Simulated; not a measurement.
LaGe₂Pt₂: gradients before and after relaxing the atoms

Start: a Materials Project structure (computed, not necessarily an observed phase), taken as it stands.

Space group P2_1/c (No. 14); a = 9.8500, b = 4.4584, c = 8.8856 Å, β = 90.93°.

| site | Wyckoff | site symmetry | x | y | z |
| --- | --- | --- | --- | --- | --- |
| La | 4e | 1 | 0.7566 | 0.7454 | 0.8717 |
| Ge5 | 4e | 1 | 0.0005 | 0.7581 | 0.1254 |
| Ge6 | 4e | 1 | 0.6208 | 0.1967 | 0.6099 |
| Pt13 | 4e | 1 | 0.4999 | 0.6817 | 0.6408 |
| Pt14 | 4e | 1 | 0.8769 | 0.2572 | 0.1227 |

One atom of each set is listed.

Computed with an electronic-structure code: DFT, PBE, plane waves and PAW, scalar-relativistic, 420 eV cutoff, Γ-centred 4×8×4 k-points, Fermi–Dirac smearing 0.05 eV.

The largest force at the start is 0.21 eV/Å. Relaxing the ions at fixed cell moves them by 0.017 Å at most (atom 18, Pt) and 0.010 Å rms.

```json
{"site": "La", "moved (Å)": "0.005", "first shell before": "9 Pt at 3.19–3.61 Å, 9 Ge at 3.20–3.73 Å", "first shell after": "9 Pt at 3.19–3.63 Å, 9 Ge at 3.19–3.73 Å", "V_zz before (10²¹ V/m²)": "-3.24", "η before": "0.62"}
{"site": "Ge5", "moved (Å)": "0.004", "first shell before": "4 Pt at 2.53–2.54 Å; also 3 Ge at 3.10–3.14 Å", "first shell after": "4 Pt at 2.54–2.55 Å; also 3 Ge at 3.10–3.14 Å", "V_zz before (10²¹ V/m²)": "-7.29", "η before": "0.20"}
{"site": "Ge6", "moved (Å)": "0.014", "first shell before": "5 Pt at 2.49–2.60 Å", "first shell after": "5 Pt at 2.50–2.60 Å", "V_zz before (10²¹ V/m²)": "3.38", "η before": "0.76"}
{"site": "Pt13", "moved (Å)": "0.003", "first shell before": "4 Ge at 2.49–2.60 Å; also 3 Pt at 2.96–2.98 Å, 2 La at 3.19–3.24 Å", "first shell after": "4 Ge at 2.50–2.60 Å; also 3 Pt at 2.96–2.98 Å, 2 La at 3.19–3.24 Å", "V_zz before (10²¹ V/m²)": "9.20", "η before": "0.22"}
{"site": "Pt14", "moved (Å)": "0.017", "first shell before": "5 Ge at 2.53–2.54 Å", "first shell after": "5 Ge at 2.51–2.55 Å", "V_zz before (10²¹ V/m²)": "1.93", "η before": "0.33"}
```

(1) How do the gradients change?

Results:

(1) 

| site | V_zz after | η after | change of V_zz |
| --- | --- | --- | --- |
| La | -3.27 | 0.73 | -0.03 |
| Ge5 | -7.33 | 0.18 | -0.04 |
| Ge6 | 3.07 | 0.80 | -0.31 |
| Pt13 | 9.50 | 0.19 | +0.30 |
| Pt14 | 2.06 | 0.57 | +0.13 |

The largest change of V_zz is on Ge6, from 3.38 to 3.07. In per cent, |V_zz| changes by +1 on La, -9 to +1 on Ge, +3 on Pt (all sites that start above 2). Where |V_zz| stays above 0.1, η moves most on Pt14, from 0.33 to 0.57.

With no gap above 0.1 eV, as in a metal, the gradients can converge slowly in k. Spin–orbit coupling is left out, which by the program's warning shifts gradients at and beside heavy atoms such as Pt by some per cent, and by up to a factor of two.

Of two timed runs behind this (inputs of 20 atoms), the shorter took 57 s of wall time and the longer 2 min, on 4 threads of Intel Xeon 6975P-C (Granite Rapids). Launch command: `dft run input.yaml --threads 4 --pin off --max-ram 10240MiB --backend cpu --events-out ev --progress --plain --runs-dir out`. The hosts were shared, and the program was a development build.
